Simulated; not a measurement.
# NdSbTe (P4/nmm): single point with PBE

Aim: the single point of NdSbTe with PBE.

Program: an electronic-structure code. These are calculated values, not measurements. Logs are shortened: lines on timing, memory, paths and dates and some standing lists are left out, and cuts for length are marked.

### 1 The structure

Symmetry: P4/nmm, No. 129, tetragonal system. Conventional cell: a = 4.343 Å, b = 4.343 Å, c = 9.599 Å, α = 90.00°, β = 90.00°, γ = 90.00°. Nd (site symmetry 4mm) is surrounded by 5 Te at 3.22 to 3.36 Å and 4 Sb at 3.42 Å. Te (site symmetry 4mm) has 5 Nd at 3.22 to 3.36 Å as nearest neighbours. Sb (site symmetry -4m2) has 4 Sb at 3.07 Å and 4 Nd at 3.42 Å as nearest neighbours.

The cell is a database's computed one.

### 2 Single point, PBE, collinear spin, ferromagnetic start

Input file input.yaml:

```yaml
crystal:
  lattice:
    - [4.34256079, 0.0, 0.0]
    - [0.0, 4.34256079, 0.0]
    - [0.0, 0.0, 9.59876622]
  atoms:
    - { symbol: Nd, position: [0.5, 0.0, 0.27472125], spin: 4.5 }
    - { symbol: Nd, position: [0.0, 0.5, 0.72527875], spin: 4.5 }
    - { symbol: Te, position: [0.5, 0.0, 0.62468973] }
    - { symbol: Te, position: [0.0, 0.5, 0.37531027] }
    - { symbol: Sb, position: [0.5, 0.5, 0.0] }
    - { symbol: Sb, position: [0.0, 0.0, 0.0] }
hamiltonian:
  xc: pbe
  pseudopotentials: { kind: paw }
magnetization:
  spin_polarized: true
kpoints:
  mp_grid: { grid: [6, 6, 3] }
scf:
  occupations: { method: fermi_dirac, width: 0.05 }
output:
  forces: true
  stress: true
  eigenvalues: true
```

Potentials or basis: built-in PAW.

The run is started by

```console
dft run input.yaml --threads 2 --pin off --max-ram 5120MiB --backend cpu --events-out ev --progress --plain --runs-dir out
```

The log of the run:

```text
Warning: where this run starts from atoms, the 4f shell of Nd (site 0, from 0) starts with a moment of 3.13 μB, by Hund's first rule and in the place of the 4.50 μB that the deck gives it, the electrons of either spin spread evenly over its orbitals. The first iterations hold it so, then one of them chooses the order of the orbitals in the run's own bands; that SCF has its whole band count from the start. From atoms the spins of two such shells start parallel, and a state with them opposed can lie lower; the other sense is tried behind the close alone, where the run goes by scf.lower_state_search: standard or full and nothing bars that. To start from spheres of the given moment, with no order chosen, type scf.initial_density.shell_occupations: []
Warning: where this run starts from atoms, the 4f shell of Nd (site 1, from 0) starts with a moment of 3.13 μB, by Hund's first rule and in the place of the 4.50 μB that the deck gives it, the electrons of either spin spread evenly over its orbitals. The first iterations hold it so, then one of them chooses the order of the orbitals in the run's own bands; that SCF has its whole band count from the start. From atoms the spins of two such shells start parallel, and a state with them opposed can lie lower; the other sense is tried behind the close alone, where the run goes by scf.lower_state_search: standard or full and nothing bars that. To start from spheres of the given moment, with no order chosen, type scf.initial_density.shell_occupations: []
Warning: RAYON_NUM_THREADS=2 ignored (pool sized by the plan → 2); use --threads N
band count auto-derived: 61 (N_el = 90.0; filled up to band 45; 60 by the electrons, moments and atoms)
Engine: dft, x86_64-unknown-linux-gnu
Pseudopotentials: kind: paw
Pseudopotential: Nd, paw, valence charge 14, recommended cutoff 420 eV (normal), Nd.paw
Pseudopotential: Te, paw, valence charge 16, recommended cutoff 420 eV (normal), Te.paw
Pseudopotential: Sb, paw, valence charge 15, recommended cutoff 420 eV (normal), Sb.paw
Functional definition: PBE
  parameter kappa = 0.804
  parameter beta = 0.06672455060314922
  exchange = pbe_x(kappa = kappa, mu = beta*pi^2/3)
  correlation = pbe_c(beta = beta)
Crystal: 6 atoms, lattice volume = 181.012 Å³
Basis set: ecut = 420 eV, 3529 PW (Γ), exchange–correlation on 60×60×144 points (8 copies of the dense FFT grid, shifted against one another)
Bands: 61, of which v1, the nominal top of the filled ones, is band 45 counted from 1 (44 counted from 0)
Symmetry: 16 space group operations
Space group: P4/nmm (ITA 129), of the structure as read, at distance tolerance 5.7e-5 Å
Magnetic group: BNS 129.411 (UNI 1071), of the structure as read, at distance tolerance 5.7e-5 Å
k-points: 20 of 108
Non-local potential: Nd, projectors of the file, l = 0: 3, l = 1: 2, l = 2: 2, l = 3: 3
Non-local potential: Te, projectors of the file, l = 0: 2, l = 1: 2, l = 2: 2, l = 3: 2
Non-local potential: Sb, projectors of the file, l = 0: 2, l = 1: 2, l = 2: 2, l = 3: 2
PAW form: soft (Blöchl's): semilocal exchange-correlation on the pseudo side does not see the compensation charge
PAW one-centre angular grid: Nd, 590 points (default); XC on 64 Gauss nodes
PAW one-centre angular grid: Te, 590 points (default); XC on 64 Gauss nodes
PAW one-centre angular grid: Sb, 590 points (default); XC on 64 Gauss nodes
Initial density: superposition of atomic densities (chi_scale 0.1, normalization cell, long waves kept (reshape's long-wave potential 0.12 eV rms))
Initial wavefunctions: pseudopotential atomic-orbital guess
Functional: x = pbe(κ = 0.804, μ = 0.2195149727645171), c = pbe(β = 0.06672455060314922)
SCF iter   1: F=—  HF=-41623.653234 eV  |F-HF|=—  |Δ(HF+E_count)|=         —  Δρ=5.64e-2 (↑5.64e-2 ↓3.80e-2)  dr2=2.17e1  dr2_m=2.55e0  M=6.638 μB ∫|m|=7.201 μB  β_m=0.30  ethr=3.10e-3  ⟨swp⟩=6.2  Hψ=9584  notcnv=0  defer=8
[... 17 lines left out ...]
SCF iter  13: F=—  HF=-41597.787712 eV  |F-HF|=—  |Δ(HF+E_count)|=   5.25e-4  Δρ=7.64e-5 (↑7.64e-5 ↓2.85e-5)  dr2=4.16e-5  dr2_m=1.19e-6  M=6.169 μB ∫|m|=6.762 μB  β_m=0.97  ethr=8.24e-7  ⟨swp⟩=2.0  Hψ=4426  notcnv=0  defer=161
SCF iter  14: F=—  HF=-41597.762904 eV  |F-HF|=—  |Δ(HF+E_count)|=   2.48e-2  Δρ=4.47e-5 (↑4.47e-5 ↓3.29e-5)  dr2=2.31e-5  dr2_m=3.87e-7  M=6.169 μB ∫|m|=6.763 μB  β_m=0.98  ethr=4.62e-8  ⟨swp⟩=2.8  Hψ=4322  notcnv=0  defer=161
SCF iter  15: F=—  HF=-41597.762906 eV  |F-HF|=—  |Δ(HF+E_count)|=   1.56e-6  Δρ=2.93e-5 (↑2.93e-5 ↓2.62e-5)  dr2=1.47e-5  dr2_m=7.70e-8  M=6.169 μB ∫|m|=6.763 μB  β_m=0.99  ethr=2.56e-8  ⟨swp⟩=1.0  Hψ=2440  notcnv=0  defer=161
SCF iter  16: F=—  HF=-41597.762904 eV  |F-HF|=—  |Δ(HF+E_count)|=   1.94e-6  Δρ=2.06e-5 (↑2.06e-5 ↓5.17e-6)  dr2=1.43e-6  dr2_m=1.44e-7  M=6.170 μB ∫|m|=6.763 μB  β_m=0.93  ethr=1.64e-8  ⟨swp⟩=2.0  Hψ=3256  notcnv=0  defer=161
SCF iter  17: F=—  HF=-41597.762905 eV  |F-HF|=—  |Δ(HF+E_count)|=   1.26e-6  Δρ=8.16e-6 (↑8.16e-6 ↓2.98e-6)  dr2=3.34e-7  dr2_m=2.13e-8  M=6.170 μB ∫|m|=6.763 μB  β_m=0.97  ethr=1.59e-9  ⟨swp⟩=2.0  Hψ=4133  notcnv=0  defer=161
SCF iter  18: F=—  HF=-41597.762906 eV  |F-HF|=—  |Δ(HF+E_count)|=   3.82e-7  Δρ=3.08e-6 (↑3.08e-6 ↓2.17e-6)  dr2=8.94e-8  dr2_m=1.82e-9  M=6.170 μB ∫|m|=6.763 μB  β_m=0.98  ethr=3.72e-10  ⟨swp⟩=2.0  Hψ=4146  notcnv=0  defer=161
SCF iter  19: F=—  HF=-41597.762906 eV  |F-HF|=—  |Δ(HF+E_count)|=   5.07e-8  Δρ=4.93e-6 (↑4.93e-6 ↓1.31e-6)  dr2=1.01e-7  dr2_m=7.55e-9  M=6.169 μB ∫|m|=6.763 μB  β_m=0.99  ethr=9.93e-11  ⟨swp⟩=2.0  Hψ=3585  notcnv=0  defer=161
SCF iter  20: F=-41597.762906 eV  HF=-41597.762906 eV  |F-HF|=8.32e-9  |Δ(HF+E_count)|=   7.75e-9  Δρ=1.66e-6 (↑1.66e-6 ↓2.76e-7)  dr2=8.37e-9  dr2_m=9.40e-10  M=6.170 μB ∫|m|=6.763 μB  ethr=9.93e-11  ⟨swp⟩=10.5  Hψ=10529  notcnv=0
SCF 1 converged in 20 iterations: F = -41597.762906 eV  dr2 = 8.37e-9
SCF converged after 20 iterations
Magnetization: 6.1695 μB (48.0848 up, 41.9152 down)
Absolute magnetization: 6.7631 μB (∫|ρ↑−ρ↓|, with the PAW one-centre terms)
Spin contamination: 0.1372 ħ² per cell (⟨S²⟩ above its minimum at these occupations)
Per-site moments (μB) at R_I (Å): [(3.1664553557300916, 1.3277865759233463), (3.1664553557300934, 1.3277865759233463), (-0.08869361255838026, 1.3277865759233463), (-0.08869361255838115, 1.3277865759233463), (-0.02726855671486003, 1.266644850208572), (-0.027268556714860226, 1.266644850208572)]
Free energy (F): -41597.762906 eV
Harris-Foulkes:  -41597.762906 eV  (|F-HF|=8.32e-9)
Internal energy: -41597.743211 eV  (E = F + TS)
E sigma→0 (E₀):  -41597.753058 eV
Entropy (-TS):   -0.019694 eV (-3.282 meV/atom)
Fermi energy:    10.816198 eV
--- Per-component energies (eV) ---
  E_band       = -791.588322
  E_kinetic    = 1491.884012
  E_local      = -6809.152126  (includes V_loc(G=0)·N_el)
  E_nonlocal   = 205.717708
  E_hartree    = 3507.283284
  E_xc         = -974.955214
  E_vxc        = -886.607869  (∫ρ·V_xc dr)
  E_paw        = -30086.144036  (= ΣΔE_a)
  E_vpaw       = -1807.995020  (= ΣTr[D̂ρ^β])
  E_aug_tail   = -0.000381  (compensation charges beyond the density's cutoff)
  E_ewald      = -8932.376458
  E_smearing   = -0.019694  (= −TS)
  E_closure    = 0.000000  (closes the sum)
  Σ components = -41597.762906   (vs F -41597.762906, Δ=0.00e0)
--- Forces (eV/Å), atoms counted from 1 ---
  atom   1  Nd     0.00000000     0.00000000     0.19441283
  atom   2  Nd     0.00000000     0.00000000    -0.19441283
  atom   3  Te     0.00000000     0.00000000     0.19822675
  atom   4  Te     0.00000000     0.00000000    -0.19822675
  atom   5  Sb     0.00000000     0.00000000     0.00000000
  atom   6  Sb     0.00000000     0.00000000     0.00000000
  max |Σ_I F_I| component: 2.78e-17 eV/Å
--- Stress (GPa, compression-positive) ---
        0.246947       0.000000       0.000000
        0.000000       0.246947       0.000000
        0.000000       0.000000      -0.868742
  P = ⅓ Tr σ = -0.1249 GPa (-1.249 kbar)
--- Band table (eV; the first three rows and the last of 40) ---
  k-point 0 ↑: bands = ["-26.3708", "-26.3703", "-25.0358", "-25.0355", "-25.0330", "-25.0310", "-25.0310", "-25.0301", "-25.0275", "-25.0275", "-25.0197", "-25.0181", "-17.9041", "-17.8236", "-17.7102", "-17.6503", "-17.6503", "-17.6322", "-17.6300", "-17.5985", "-17.5985", "-17.5298", "-7.6611", "-7.5878", "-7.5008", "-7.5008", "-7.4928", "-7.4928", "-0.4916", "0.3240", "0.7983", "5.2293", "7.3631", "7.8578", "8.0765", "8.0765", "9.1666", "9.1666", "10.1201", "10.1201", "10.2443", "10.2556", "10.3194", "10.4378", "10.4378", "10.4440", "10.4440", "10.7666", "10.9969", "11.1184", "11.1184", "11.2146", "11.2855", "11.4012", "11.6031", "11.6031", "11.7227", "12.7669", "13.4102", "13.4102", "13.6630"]
  k-point 1 ↑: bands = ["-26.3710", "-26.3702", "-25.0358", "-25.0355", "-25.0330", "-25.0310", "-25.0310", "-25.0301", "-25.0275", "-25.0275", "-25.0197", "-25.0181", "-17.9042", "-17.8236", "-17.7102", "-17.6503", "-17.6503", "-17.6322", "-17.6300", "-17.5985", "-17.5985", "-17.5298", "-7.6450", "-7.6046", "-7.4992", "-7.4992", "-7.4943", "-7.4943", "-0.3622", "0.0808", "0.9033", "5.2297", "7.1580", "8.0802", "8.0802", "8.4935", "9.1576", "9.1576", "10.0286", "10.1375", "10.1375", "10.2455", "10.2478", "10.2544", "10.3691", "10.3691", "10.4922", "10.4922", "11.0054", "11.1153", "11.1153", "11.1881", "11.2741", "11.4011", "11.6040", "11.6040", "11.8553", "13.2173", "13.5590", "13.5590", "13.6882"]
  k-point 2 ↑: bands = ["-26.3694", "-26.3690", "-25.0360", "-25.0357", "-25.0331", "-25.0316", "-25.0305", "-25.0297", "-25.0276", "-25.0275", "-25.0193", "-25.0180", "-17.8865", "-17.8153", "-17.7170", "-17.6492", "-17.6471", "-17.6468", "-17.6249", "-17.6022", "-17.6020", "-17.5363", "-7.6500", "-7.5859", "-7.5455", "-7.5385", "-7.4944", "-7.4875", "-0.2755", "0.4497", "0.8768", "4.3664", "7.2183", "8.0166", "8.3195", "8.6891", "8.9757", "9.0953", "9.4594", "9.9064", "10.2477", "10.2562", "10.2734", "10.3301", "10.3850", "10.4201", "10.4612", "10.7318", "10.9979", "11.0616", "11.1147", "11.2617", "11.3401", "11.3461", "11.5169", "11.6432", "12.3134", "13.0218", "13.0621", "13.1305", "13.7852"]
  k-point 19 ↓: bands = ["-25.0906", "-25.0906", "-25.0512", "-25.0512", "-25.0471", "-25.0471", "-25.0428", "-25.0428", "-25.0314", "-25.0314", "-24.8950", "-24.8950", "-17.8025", "-17.8025", "-17.7624", "-17.7624", "-17.6637", "-17.6637", "-17.6005", "-17.6005", "-17.5587", "-17.5587", "-6.5823", "-6.5823", "-6.5722", "-6.5722", "-6.5198", "-6.5198", "0.6872", "0.6872", "2.3599", "2.3599", "6.0665", "6.0665", "7.6761", "7.6761", "9.1242", "9.1242", "9.4501", "9.4501", "9.6154", "9.6154", "12.5237", "12.5237", "12.5699", "12.5699", "12.5703", "12.5703", "12.6136", "12.6136", "13.1089", "13.1089", "13.1389", "13.1389", "13.2239", "13.2239", "14.1511", "14.1511", "14.6603", "14.6603", "15.5374"]
```

Run time: 70 s. Hardware: 2 threads of Intel Xeon at 2.70GHz, shared host; peak memory 0.69 GiB.

What came out:

```
Free energy            : -41597.7629 eV
Pressure               : -0.1 GPa
Band gap on the k mesh : none (metal or under the smearing width)
Net moment             : 6.17 μB per cell
Absolute moment        : 6.76 μB per cell
Site moments           : Nd +3.17; Te -0.09; Sb -0.03 μB
```

Stress tensor (GPa, compression positive):
```
 0.25  0.00  0.00
 0.00  0.25  0.00
 0.00  0.00 -0.87
```

Caveat: the magnetic or orbital state may not be the lowest; spin-orbit coupling is left out, which moves the levels of the heavy elements; without U or exact exchange the f levels are misplaced, which can close gaps and shift moments and volumes. The state reached can hang on the start; a lower one may exist.
